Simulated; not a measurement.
MgTe, 4 atoms in the cell. Symmetry: P6_3mc, No. 186, hexagonal system. Conventional cell: a = 4.520 Å, b = 4.520 Å, c = 7.330 Å, α = 90.00°, β = 90.00°, γ = 120.00°. Te (site symmetry 3m) has 4 Mg at 2.74 to 2.82 Å as nearest neighbours. Mg (site symmetry 3m) is surrounded by 4 Te at 2.74 to 2.82 Å. 

| Property | Result |
| --- | --- |
| Program | unnamed code |
| Task | relaxation of cell and atoms |
| Functional | PBEsol |
| Dispersion | D3(BJ) |
| Potentials or basis | built-in PAW |
| Cutoff | 420 eV (not typed: the program's choice for these potentials) |
| k mesh | 7 × 7 × 4 |
| Occupations | fermi-dirac, width 0.05 eV |
| Spin | no spin polarisation |

Potentials or basis: built-in PAW.

The run is started by

```bash
$ dft run input.yaml --threads 2 --pin off --max-ram 5632MiB --backend cpu --events-out ev --progress --plain --runs-dir out
```

Hardware: 2 threads of Intel(R) Xeon(R) Processor @ 2.70GHz, with other jobs on the host.

Task: How long does it take, and how much memory?

Result: It took 28 s on 2 threads of Intel(R) Xeon(R) Processor @ 2.70GHz, with other jobs on the host, peak memory 0.43 GiB. Counts: scf iterations 26, plane waves 2539, k points 24, bands 32, ion steps 5.
